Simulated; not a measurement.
# SiO2: do the settings matter for the field gradients?

This input was run with an electronic-structure code:

```yaml
crystal:
  lattice:
    - [5.186797, 0.0, 0.0]
    - [0.0, 8.464716, 0.0]
    - [-2.551056, 0.0, 4.561638]
  atoms:
    - { symbol: Si, position: [0.622418, 0.93879, 0.352393] }
    - { symbol: Si, position: [0.377582, 0.43879, 0.647607] }
    - { symbol: Si, position: [0.289101, 0.06358, 0.685681] }
    - { symbol: Si, position: [0.710899, 0.56358, 0.314319] }
    - { symbol: O, position: [0.938629, 0.026641, 0.529064] }
    - { symbol: O, position: [0.061371, 0.526641, 0.470936] }
    - { symbol: O, position: [0.440817, 0.012241, 0.026405] }
    - { symbol: O, position: [0.563709, 0.465108, 0.476241] }
    - { symbol: O, position: [0.333517, 0.251141, 0.665983] }
    - { symbol: O, position: [0.559183, 0.512241, 0.973595] }
    - { symbol: O, position: [0.436291, 0.965108, 0.523759] }
    - { symbol: O, position: [0.666483, 0.751141, 0.334017] }
kpoints:
  mp_grid: { grid: [3, 2, 3] }
scf:
  occupations: { method: fermi_dirac, width: 0.02 }
hamiltonian:
  xc: pbe
  pseudopotentials: { kind: paw, frozen_core: stored }
output:
  forces: true
  stress: true
  populations: true
  efg: { quadrupole_moments_barn: { O: -0.02558 } }
```

```sh
dft run input.yaml --threads 1 --pin off --max-ram 3072MiB --backend cpu --events-out ev --progress --plain --runs-dir out
```

It converged. Of its output the block on the nuclei alone is shown, without the SCF iterations, energies, forces and stress (one atom of each set):

```
--- PAW observables at the nuclei: V_zz in 10²¹ V/m², potentials from the cell's mean, atoms counted from 1 ---
  atom   1  Si V_zz =    +0.212954   η = 0.1442   by run symmetry: allowed
            electrostatic potential = -1352.058274 V   contact ρ = none
  atom   3  Si V_zz =    +0.181384   η = 0.4665   by run symmetry: allowed
            electrostatic potential = -1352.056001 V   contact ρ = none
  atom   5  O  V_zz =   +10.807077   η = 0.0528   by run symmetry: allowed   C_q = -6.6844 MHz
            electrostatic potential = -616.703974 V   contact ρ = none
  atom   7  O  V_zz =   +10.978872   η = 0.0199   by run symmetry: allowed   C_q = -6.7907 MHz
            electrostatic potential = -616.697421 V   contact ρ = none
  atom   8  O  V_zz =   +10.617564   η = 0.0832   by run symmetry: allowed   C_q = -6.5672 MHz
            electrostatic potential = -616.708112 V   contact ρ = none
  atom   9  O  V_zz =   +11.021673   η = 0.0037   by run symmetry: allowed   C_q = -6.8171 MHz
            electrostatic potential = -616.678995 V   contact ρ = none
```

Q: Can these gradients be trusted, and how do they compare with a run on standard settings?

A: They agree with the standard run. Against the standard input the change is `kpoints.mp_grid.grid`: [5, 3, 5] → [3, 2, 3]. A site carries the number of its first atom; V_zz in 10²¹ V/m².

```csv
site,atom,V_zz standard,η standard,V_zz here,η here
Si1,1,0.21,0.15,0.21,0.14
Si3,3,0.18,0.47,0.18,0.47
O5,5,10.81,0.05,10.81,0.05
O7,7,10.98,0.02,10.98,0.02
O8,8,10.62,0.08,10.62,0.08
O9,9,11.02,0.00,11.02,0.00
```

No V_zz moves by more than 0.01. SCF iterations: 7 and 6. In the changed run the k-mesh is coarser than the standard one, yet the gradients stay close to the reference.

Cost: of two timed runs behind this (inputs of 12 atoms), the shorter needed 9.1 s of wall time and the longer 28 s, on one thread of Intel Xeon Platinum 8259CL (Skylake/Cascade Lake). The hosts were shared, so the times are rough. The program was a development build.
